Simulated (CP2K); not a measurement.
CsBr under changes of volume

One of the cells (49.070 Å³/atom); the others are scaled copies at fixed shape and fractional positions:

```
CELL_PARAMETERS angstrom
5.17749 0.00000 0.00000
2.58874 4.48383 0.00000
2.58874 1.49461 4.22740
ATOMIC_POSITIONS crystal
Cs 0.00000 0.00000 0.00000
Br 0.50000 0.50000 0.50000
```

The cell comes from a database or a generator and needn't be the stable form of this composition.

- Program: CP2K 2026.2
- Functional: PBE
- Potentials or basis: POTENTIAL_UZH Cs GTH-PBE-q9, Br GTH-PBE-q7; TZVP-MOLOPT-PBE-GTH basis
- Density cutoff: 6123 eV
- k mesh: 6 × 6 × 6
- Occupations: fermi-dirac, width 0.05 eV
- Spin: no spin polarisation

```tsv
volume (Å³/atom)	energy over the lowest point (meV/atom)	pressure (GPa)	gap on the mesh (eV)
46.125	?	?	?
47.107	14.44	1.1	4.39
48.088	8.39	0.8	4.34
49.070	4.11	0.6	4.29
50.051	1.39	0.3	4.24
51.032	0.08	0.1	4.20
52.014	0.00	-0.1	4.15
```

**Question.** What does the run at 46.125 Å³/atom give?

**Answer.** Energy over the lowest point 22.46 meV/atom; pressure 1.5 GPa; gap on the mesh 4.45 eV.

Worked out: A Birch-Murnaghan fit of order 3 (a polynomial in V^(-2/3)) to the other rows has its minimum at 51.58 Å³/atom with B0 = V·E''(V) = 10.0 GPa and B' = 5.2. It gives 22.49 meV/atom at 46.125 Å³/atom, against the run's 22.46, and -dE/dV = 1.5 GPa, against 1.5. A straight line through the other rows of the gap, of slope -2.41 eV per unit of ln V (its deformation potential), extrapolates to 4.44 eV, against the run's 4.45.

Energies are extrapolated to zero smearing.

Caveats: spin-orbit coupling is left out, which moves the levels of the heavy elements; the basis of atomic orbitals isn't converged, which shifts pressures, moduli and gaps.

Timing: 7 timed runs behind this (PBE single point; inputs of 2 atoms) needed 19 to 23 s of wall time each (median 20 s), on one thread of Arm Neoverse V1. Launch command: `OMP_NUM_THREADS=1 cp2k.psmp -i csbr_eos.inp -o csbr_eos.out`. The hosts were shared with other jobs.
